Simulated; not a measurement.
# ThTe: what the smearing changes

One table from this session's results is given with a row withheld; the runs are named, their logs left out.

Method: DFT, PBE, all-electron LAPW, scalar-relativistic.

## The structure to begin with

Symmetry: Pm-3m, No. 221, cubic system. The conventional cell has a = 3.827 Å, b = 3.827 Å, c = 3.827 Å, α = 90.00°, β = 90.00°, γ = 90.00°. Th (site symmetry m-3m) is surrounded by 8 Te at 3.31 Å. Te (site symmetry m-3m) is surrounded by 8 Th at 3.31 Å.

Coordinates:

```
Th Te
1.0
     3.82700    0.00000    0.00000
     0.00000    3.82700    0.00000
     0.00000    0.00000    3.82700
Th Te
1 1
Direct
  0.00000 0.00000 0.00000
  0.50000 0.50000 0.50000
```

The cell comes from a crystallographic database entry that wasn't checked; take it as a given geometry, which may be far from equilibrium.

Atoms are numbered in the order of the input: Th1, Te2.

The first run:

Contents of input.yaml:

```yaml
crystal:
  lattice:
    - [3.827, 0.0, 0.0]
    - [0.0, 3.827, 0.0]
    - [0.0, 0.0, 3.827]
  atoms:
    - { symbol: Th, position: [0.0, 0.0, 0.0] }
    - { symbol: Te, position: [0.5, 0.5, 0.5] }
kpoints:
  mp_grid: { grid: [10, 10, 10] }
scf:
  occupations: { method: gaussian, width: 0.2 }
hamiltonian:
  xc: pbe
  pseudopotentials: { kind: all_electron, lapw: { basis_error: 0.00025 } }
output:
  forces: true
  stress: true
  eigenvalues: true
```

Steps of the session up to this table: With Gaussian smearing of 0.2 eV; With Fermi–Dirac smearing of 0.01 eV; With Methfessel–Paxton smearing of 0.2 eV; With Gaussian smearing of 0.05 eV; With tetrahedron filling.

One table of the session follows, with a row left open; its other results are not shown here.

It belongs to the step «The sweep in one table». 

```
                            smearing  energy from the first row (meV/atom)
         Gaussian smearing of 0.2 eV                                  0.00
     Fermi–Dirac smearing of 0.01 eV                                     ?
Methfessel–Paxton smearing of 0.2 eV                                 -0.43
        Gaussian smearing of 0.05 eV                                 -0.46
                 tetrahedron filling                                  2.98
```

Estimate the missing values for Fermi–Dirac smearing of 0.01 eV.

As computed: energy from the first row (meV/atom): -0.38. In the column «energy from the first row (meV/atom)» it lies between Methfessel–Paxton smearing of 0.2 eV (-0.43) and Gaussian smearing of 0.2 eV (0.00).

Energies are those extrapolated to zero smearing.

Limits of these values: Warnings in the runs' records: band table not solved further, tetrahedron derivatives may miss energy slope.

Timing: 5 timed runs behind this (inputs of 2 atoms) took 7.8 to 9.3 s of wall time each (median 8.3 s), on one thread (processor not recorded). The program was a development build.
